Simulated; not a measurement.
KBH4: relaxation

Launch command:

```bash
dft run input.yaml --threads 2 --pin off --max-ram 3584MiB --backend cpu --events-out ev --progress --plain --runs-dir out
```

input.yaml:

```yaml
crystal:
  lattice:
    - [4.74249639, 0.0, 0.0]
    - [0.0, 4.74249639, 0.0]
    - [0.0, 0.0, 6.65332672]
  atoms:
    - { symbol: K, position: [0.75, 0.25, 0.25] }
    - { symbol: K, position: [0.25, 0.75, 0.75] }
    - { symbol: H, position: [0.25, 0.54, 0.144] }
    - { symbol: H, position: [0.96, 0.25, 0.644] }
    - { symbol: H, position: [0.25, 0.96, 0.144] }
    - { symbol: H, position: [0.54, 0.25, 0.644] }
    - { symbol: H, position: [0.75, 0.46, 0.856] }
    - { symbol: H, position: [0.46, 0.75, 0.356] }
    - { symbol: H, position: [0.75, 0.04, 0.856] }
    - { symbol: H, position: [0.04, 0.75, 0.356] }
    - { symbol: B, position: [0.75, 0.25, 0.75] }
    - { symbol: B, position: [0.25, 0.75, 0.25] }
  symmetry: { tolerance: 0.0003 }
kpoints:
  mp_grid: { grid: [6, 6, 4], shift: [0, 0, 0] }
magnetization:
  spin_polarized: false
scf:
  occupations: { method: fermi_dirac }
  lower_state_search: "off"
hamiltonian:
  pseudopotentials: { kind: paw }
  xc: r2scan
basis:
  ecutwfc: 500
  fft_grid_basis: typed
relax:
  max_steps: 60
  cell: { p_target: 20.0 }
output:
  forces: true
  stress: true
  eigenvalues: true
  bader: true
  populations: true
  elf: true
  write_potential: true
  volumetric_format: npy
  dos:
    e_range: [-12, 8]
    de: 0.05
    projected: { site_lists: { B: [B], H: [H], K: [K] } }
  write_density: true
checkpoint:
  read: saved_state
```

Origin of the cell: a database entry, scaled a little.

The smearing width isn't typed, so it takes its default of 0.1 eV.

The saved state is a converged single point of the same cell.

Steps («new basis» is an SCF on plane waves selected anew at the same cell):

| step | ΔH (meV/atom) | max force component (eV/Å) | P (GPa) | volume (Å³) | SCF iterations | step was |
| --- | --- | --- | --- | --- | --- | --- |
| 1 | 0.0 | 0.089 | -0.29 | 149.64 | 4 | accepted |
| 2 | -211.2 | 0.267 | 3.51 | 128.53 | 6 | accepted |
| 3 | -357.0 | 0.370 | 10.12 | 109.73 | 6 | accepted |
| 4 | -417.7 | 0.039 | 20.00 | 93.02 | 6 | accepted |
| 5 | -417.7 | 0.034 | 19.77 | 92.86 | 5 | accepted |
| 6 | -417.7 | 0.001 | 20.04 | 92.78 | 4 | accepted |
| 7 | -417.2 | 0.002 | 20.00 | 92.78 | 6 | new basis |

Step 1, with forces in eV/Å:

```xyz
12
Lattice="4.742 0.000 0.000 0.000 4.742 0.000 0.000 0.000 6.653" Properties=species:S:1:pos:R:3:forces:R:3 pbc="T T T" step=1
K     3.557    1.186    1.663    0.000    0.000    0.000
K     1.186    3.557    4.990    0.000    0.000    0.000
H     1.186    2.561    0.958    0.000   -0.089   -0.053
H     4.553    1.186    4.285    0.089    0.000   -0.053
H     1.186    4.553    0.958    0.000    0.089   -0.053
H     2.561    1.186    4.285   -0.089    0.000   -0.053
H     3.557    2.182    5.695    0.000    0.089    0.053
H     2.182    3.557    2.369    0.089    0.000    0.053
H     3.557    0.190    5.695    0.000   -0.089    0.053
H     0.190    3.557    2.369   -0.089    0.000    0.053
B     3.557    1.186    4.990    0.000    0.000    0.000
B     1.186    3.557    1.663    0.000    0.000    0.000
```

Step 2, with forces in eV/Å:

```xyz
12
Lattice="4.508 0.000 0.000 0.000 4.508 0.000 0.000 0.000 6.324" Properties=species:S:1:pos:R:3:forces:R:3 pbc="T T T" step=2
K     3.381    1.127    1.581    0.000    0.000    0.000
K     1.127    3.381    4.743    0.000    0.000    0.000
H     1.127    2.398    0.886    0.000   -0.267   -0.180
H     4.364    1.127    4.048    0.267    0.000   -0.180
H     1.127    4.364    0.886    0.000    0.267   -0.180
H     2.398    1.127    4.048   -0.267    0.000   -0.180
H     3.381    2.110    5.438    0.000    0.267    0.180
H     2.110    3.381    2.276    0.267    0.000    0.180
H     3.381    0.144    5.438    0.000   -0.267    0.180
H     0.144    3.381    2.276   -0.267    0.000    0.180
B     3.381    1.127    4.743    0.000    0.000    0.000
B     1.127    3.381    1.581    0.000    0.000    0.000
```

Step 3, with forces in eV/Å:

```xyz
12
Lattice="4.276 0.000 0.000 0.000 4.276 0.000 0.000 0.000 6.000" Properties=species:S:1:pos:R:3:forces:R:3 pbc="T T T" step=3
K     3.207    1.069    1.500    0.000    0.000    0.000
K     1.069    3.207    4.500    0.000    0.000    0.000
H     1.069    2.236    0.813    0.000   -0.370   -0.255
H     4.179    1.069    3.814    0.370    0.000   -0.255
H     1.069    4.179    0.813    0.000    0.370   -0.255
H     2.236    1.069    3.814   -0.370    0.000   -0.255
H     3.207    2.040    5.187    0.000    0.370    0.255
H     2.040    3.207    2.187    0.370    0.000    0.255
H     3.207    0.098    5.187    0.000   -0.370    0.255
H     0.098    3.207    2.187   -0.370    0.000    0.255
B     3.207    1.069    4.500    0.000    0.000    0.000
B     1.069    3.207    1.500    0.000    0.000    0.000
```

Step 4, with forces in eV/Å:

```xyz
12
Lattice="4.045 0.000 0.000 0.000 4.045 0.000 0.000 0.000 5.685" Properties=species:S:1:pos:R:3:forces:R:3 pbc="T T T" step=4
K     3.034    1.011    1.421    0.000    0.000    0.000
K     1.011    3.034    4.264    0.000    0.000    0.000
H     1.011    2.059    0.732    0.000   -0.039   -0.028
H     4.009    1.011    3.575    0.039    0.000   -0.028
H     1.011    4.009    0.732    0.000    0.039   -0.028
H     2.059    1.011    3.575   -0.039    0.000   -0.028
H     3.034    1.986    4.953    0.000    0.039    0.028
H     1.986    3.034    2.110    0.039    0.000    0.028
H     3.034    0.036    4.953    0.000   -0.039    0.028
H     0.036    3.034    2.110   -0.039    0.000    0.028
B     3.034    1.011    4.264    0.000    0.000    0.000
B     1.011    3.034    1.421    0.000    0.000    0.000
```

Step 5, with forces in eV/Å:

```xyz
12
Lattice="4.043 0.000 0.000 0.000 4.043 0.000 0.000 0.000 5.680" Properties=species:S:1:pos:R:3:forces:R:3 pbc="T T T" step=5
K     3.032    1.011    1.420    0.000    0.000    0.000
K     1.011    3.032    4.260    0.000    0.000    0.000
H     1.011    2.054    0.729    0.000    0.034    0.024
H     4.011    1.011    3.569   -0.034    0.000    0.024
H     1.011    4.011    0.729    0.000   -0.034    0.024
H     2.054    1.011    3.569    0.034    0.000    0.024
H     3.032    1.989    4.951    0.000   -0.034   -0.024
H     1.989    3.032    2.111   -0.034    0.000   -0.024
H     3.032    0.033    4.951    0.000    0.034   -0.024
H     0.033    3.032    2.111    0.034    0.000   -0.024
B     3.032    1.011    4.260    0.000    0.000    0.000
B     1.011    3.032    1.420    0.000    0.000    0.000
```

Step 7, with forces in eV/Å:

```xyz
12
Lattice="4.042 0.000 0.000 0.000 4.042 0.000 0.000 0.000 5.679" Properties=species:S:1:pos:R:3:forces:R:3 pbc="T T T" step=7
K     3.032    1.011    1.420    0.000    0.000    0.000
K     1.011    3.032    4.259    0.000    0.000    0.000
H     1.011    2.055    0.730    0.000   -0.002   -0.001
H     4.008    1.011    3.569    0.002    0.000   -0.001
H     1.011    4.008    0.730    0.000    0.002   -0.001
H     2.055    1.011    3.569   -0.002    0.000   -0.001
H     3.032    1.987    4.949    0.000    0.002    0.001
H     1.987    3.032    2.110    0.002    0.000    0.001
H     3.032    0.034    4.949    0.000   -0.002    0.001
H     0.034    3.032    2.110   -0.002    0.000    0.001
B     3.032    1.011    4.259    0.000    0.000    0.000
B     1.011    3.032    1.420    0.000    0.000    0.000
```

* Enthalpy lowered by: 417.2 meV/atom
* Volume change: -38.00 %
* Final pressure: 20.00 GPa
* Relaxation steps listed: 7
* Gap on the mesh: 5.63 eV

Caveats: the relaxation held the start's symmetry, so the end may be a saddle point.

It ran for 100 s of wall time on 2 CPU thread(s) of a shared host, from a saved density.
